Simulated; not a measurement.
# ScB2: a hydrostatic pressure series

The task here is to estimate one member of a computed series from the others.

Computed with an electronic-structure code (DFT r2SCAN, scalar-relativistic, plane waves, PAW, unless a step's input says otherwise).

1 further run of the same task is left out (set aside as unsound or not needed).

## The system as given

It takes space group P6/mmm (No. 191, hexagonal). The conventional cell has a = 3.143 Å, b = 3.143 Å, c = 3.525 Å, α = 90.00°, β = 90.00°, γ = 120.00°. Around Sc (site symmetry 6/mmm) lie 12 B at 2.53 Å. Around B (site symmetry -6m2) lie 3 B at 1.81 Å and 6 Sc at 2.53 Å.

Coordinates:

```cif
data_structure
_symmetry_space_group_name_H-M 'P 1'
_symmetry_Int_Tables_number 1
_cell_length_a 3.1428
_cell_length_b 3.1428
_cell_length_c 3.5246
_cell_angle_alpha 90.000
_cell_angle_beta 90.000
_cell_angle_gamma 120.000
_cell_volume 30.15
loop_
_atom_site_label
_atom_site_type_symbol
_atom_site_fract_x
_atom_site_fract_y
_atom_site_fract_z
_atom_site_occupancy
Sc1 Sc 0.00000 0.00000 0.00000 1
B1 B 0.33333 0.66667 0.50000 1
B2 B 0.66667 0.33333 0.50000 1
```

This cell was relaxed beforehand with the same method: volume 10.05 Å³/atom, gap on the mesh none (metal).

The first run:

The input, input.yaml:

```yaml
crystal:
  lattice:
    - [3.1631477984, 0.0, 0.0]
    - [-1.5815738992, 2.7393663493, 0.0]
    - [0.0, 0.0, 3.5473928621]
  atoms:
    - { symbol: Sc, position: [0.0, 0.0, 0.0] }
    - { symbol: B, position: [0.3333333333, 0.6666666667, 0.5] }
    - { symbol: B, position: [0.6666666667, 0.3333333333, 0.5] }
basis:
  ecutwfc: 500
kpoints:
  mp_grid: { grid: [18, 18, 12] }
hamiltonian:
  xc: r2scan
scf:
  occupations: { method: gaussian, width: 0.1 }
output:
  forces: true
  stress: true
  eigenvalues: true
relax:
  adjacent_minimum: "off"
  f_tol: 0.008
  max_steps: 50
  cell: { stress_tol: 0.08, p_target: -2.0 }
```

Started as:

```sh
> dft run input.yaml --threads 1 --pin off --max-ram 2560MiB --backend cpu --events-out ev --progress --plain --runs-dir out
```

Steps of the session up to this table: Relaxing at -2 GPa; Target pressure 2 GPa; 5 GPa; 10 GPa; Relaxing at 20 GPa; Target pressure 40 GPa.

One of the session's tables, all rows but one given; the rest of the session is left out.

It belongs to the step «Volume, cell and gap against pressure». Lengths are those of the vectors of the cell that was run:

```
P (GPa)  V (Å³/atom)  a (Å)  b (Å)  c (Å)  ΔH (eV/atom)
     -2        10.16  3.153  3.153  3.539        -0.126
      0        10.05  3.143  3.143  3.525         0.000
      2         9.95  3.133  3.133  3.511         0.125
      5            ?      ?      ?      ?             ?
     10         9.59  3.098  3.098  3.461         0.612
     20         9.21  3.060  3.060  3.407         1.199
     40         8.62  2.998  2.998  3.322         2.310
```

**Question.** Estimate the row for P (GPa) = 5.

Worked estimate for «V (Å³/atom)». A straight line through the neighbours (2, 9.95) and (10, 9.59) gives 9.95 + (9.59 − 9.95) × (5 − 2) / (10 − 2) = 9.81; a parabola fitted to 4 rows on both sides gives 9.81.

**Answer.** V (Å³/atom): 9.81; a (Å): 3.119; b (Å): 3.119; c (Å): 3.491; ΔH (eV/atom): 0.310. In «V (Å³/atom)» the line misses by 0.00 and the parabola by 0.00.

ΔH is E + PV over the energy at zero pressure; a, b and c are the vectors of the computed cell. 

Caveats from the session: Other structures may take over in this range; these runs cannot find them.

Run times: 7 timed runs behind this (inputs of 3 atoms) took 41 to 54 s of wall time each (median 42 s), on one thread of Arm Neoverse V1 or Arm Neoverse V2. For example: r2SCAN cell relaxation, 47 s. The hosts were shared with other jobs. The program was a development build.
